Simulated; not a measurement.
## A series in volume per atom on TiPt

Periodic Kohn-Sham DFT of a crystal at fixed atoms; pressure and stress are positive in compression; the energy is the free energy less that of spherical unpolarised free atoms; site moments are those in the method's own spheres, positive along +z. The results are calculated, by an electronic-structure code.

Cell of the first row (space group Pm-3m, No. 221):
```
cell vectors (Å)
   3.1489     0.0000     0.0000
   0.0000     3.1489     0.0000
   0.0000     0.0000     3.1489
atoms (fractions of the cell vectors)
Ti  0.50000  0.50000  0.50000
Pt  0.00000  0.00000  0.00000
```

Settings of every row: method all-electron LAPW; functional PBE; relativity scalar; k mesh 10x10x10; filling fermi-dirac; smearing width 0.05 eV; basis error target 1 meV/atom; nucleus gaussian.

Atom start moment: 0 on all atoms.

Limits: no spin-orbit coupling on heavy atoms.

| row | volume per atom (Å³) | pressure (GPa) | energy less free atoms (eV/atom) |
| --- | --- | --- | --- |
| 1 | 15.611 | 5.872 | -7.1892 |
| 2 | 15.936 | ? | ? |
| 3 | 16.261 | -1.953 | -7.1966 |
| 4 | 16.587 | -5.255 | -7.1892 |
| 5 | 16.912 | -8.201 | -7.1755 |

Question: what pressure and energy less free atoms should row 2 give?

Worked fit of pressure. Take u = (V_r/V)^(2/3) − 1 with V_r = 16.424 Å³ an atom, which is twice the finite (Eulerian) strain; such expansions in the strain, on which the Birch-Murnaghan equation of state is built, carry the rest volume and the bulk modulus. The shown rows have u = 0.03442, 0.00667, -0.00656, -0.01933. Least squares give pressure = −3.6522 + 250.137 × u + 771.41 × u² GPa; a straight line predicts inner rows, each left out in turn, worse (root mean square 0.34 against 0.0099 GPa). The rows lie off it by 0.001, -0.004, 0.005, -0.002 (root mean square 0.0034 GPa). The pressure vanishes at u = 0.0140, or V = 16.09 Å³ an atom, and there the bulk modulus at fixed shape and fractions is B = −V dP/dV = (2/3)(1 + u) dP/du = 184 GPa. The withheld row has u = 0.02031, so the fit gives −3.6522 + 250.137 × (0.02031) + 771.41 × (0.02031)² = 1.746 GPa.

The calculation gave 1.741 GPa. The fit lies 0.005 GPa (0.036 % of the column's range) above it; its largest miss of a shown row is 0.005 GPa.

Worked fit of energy less free atoms. Take u = (V_r/V)^(2/3) − 1 with V_r = 16.424 Å³ an atom, which is twice the finite (Eulerian) strain; such expansions in the strain, on which the Birch-Murnaghan equation of state is built, carry the rest volume and the bulk modulus. The shown rows have u = 0.03442, 0.00667, -0.00656, -0.01933. Least squares give energy less free atoms = −7.19375 − 0.5575 × u + 20.035 × u² eV/atom; a straight line predicts inner rows, each left out in turn, worse (root mean square 0.0089 against 6.3e-05 eV/atom). All shown rows lie on it to the printed digit. Its lowest point lies at u = 0.0139, or V = 16.09 Å³ an atom, and the curvature there gives the bulk modulus at fixed shape and fractions, B = (4/9)(1 + u)² E″(u)/V = 182 GPa. The withheld row has u = 0.02031, so the fit gives −7.19375 − 0.5575 × (0.02031) + 20.035 × (0.02031)² = -7.1968 eV/atom.

The calculation gave -7.1969 eV/atom. The fit lies 0.0001 eV/atom (0.47 % of the column's range) above it, one unit of the last digit.

Cost: 5 timed runs behind this (inputs of 2 atoms) took 23 to 31 s of wall time each (median 24 s), on one thread (processor not recorded). The program was a development build.
